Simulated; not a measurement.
## What strain does to PbSbO₂Br (I4mm)

PbSbO₂Br (I4mm) from a database of computed structures, relaxed with r2SCAN+rVV10. It is tetragonal, I4mm (No. 107); conventional cell a = 3.868 Å, c = 12.939 Å, 19.36 Å³ an atom. Sb has 4 O at 2.15 Å; Pb has 4 O at 2.45 Å and 4 Br at 3.26 Å; Br has 4 Pb at 3.26 Å; O has 2 Sb at 2.15 Å and 2 Pb at 2.45 Å.

The axes x, y and z are those of this cell:
```
Sb Pb Br O
1.0
    -1.93382    1.93382    6.46966
     1.93382   -1.93382    6.46966
     1.93382    1.93382   -6.46966
Sb Pb Br O
1 1 1 2
Direct
  0.32750 0.32750 0.00000
  0.63837 0.63837 0.00000
  0.00092 0.00092 0.00000
  0.75451 0.25451 0.50000
  0.25451 0.75451 0.50000
```

Unstrained: The r2SCAN gap is indirect, 1.826 eV (k = (0.302, -0.307, 0.307) to M), below the direct gap of 2.672 eV at Γ. HSE06 gives an indirect gap of 2.308 eV, from k = (0.302, -0.307, 0.307) to M; the least direct gap is 3.122 eV at Γ. Meshes: r2SCAN 10×10×10, HSE06 6×6×6. Strains are changes of length per length, and xy shears are angles. After each strain the atoms were relaxed again with r2SCAN+rVV10 in this cell and within any symmetry left, so distortions that break it or need a larger cell weren't tested; points keep the names that they have in the unstrained zone. The values are computed, spin-unpolarised, and not measurements.

Changes of the least gap in eV (an overlap counts as a negative gap):
```
                                                       strain  volume change (%)  space group  r2SCAN   HSE06
epitaxial +0.73 % in the xy plane, free normal strain -0.91 %               +0.5         I4mm  -0.072  -0.073
                           biaxial -3.98 % in x and y, z held               -7.8         I4mm  +0.200  +0.137
                 xy shear, engineering strain (angle) -1.18 %                0.0         Fmm2  -0.002  -0.002
```

Epitaxial +0.73 % in the xy plane, free normal strain -0.91 %. HSE06: the gap goes from 2.308 to 2.235 eV (-0.073 eV); the edges go from (0.302, -0.307, 0.307) → M to (0.302, -0.302, 0.302) → M.

Biaxial -3.98 % in x and y, z held. HSE06: the gap goes from 2.308 to 2.445 eV (+0.137 eV); the edges go from (0.302, -0.307, 0.307) → M to (0.307, -0.305, 0.305) → X.

Xy shear, engineering strain (angle) -1.18 %. HSE06: the gap goes from 2.308 to 2.306 eV (-0.002 eV); the edges go from (0.302, -0.307, 0.307) → M to (0.307, -0.310, 0.302) → M.

Spin-orbit coupling is left out; in compounds of Pb, Bi, Tl or Hg it can lower a gap by up to about 1 eV, split its edges or invert the bands.

Where an edge lies off the special points, it is a point of the mesh or the k point where a search put PBE's edge or least direct gap, reused for the other functionals, whose own edges may lie a little apart.

Coordinates of k points refer to the reciprocal vectors of the primitive cell of the runs.

Wall time of the runs with 5 atoms in the input: r2SCAN single point (4 runs), 16 to 30 s each; HSE06 single point (4 runs), 3.2 to 4.1 min each. They ran on 4 threads of Arm Neoverse V2. Launch command: `dft run input.yaml --threads 4 --pin off --max-ram 4608MiB --backend cpu --events-out ev --progress --plain --runs-dir out`. Each time covers all that its run computed. The hosts were shared with other jobs. The program was a development build.
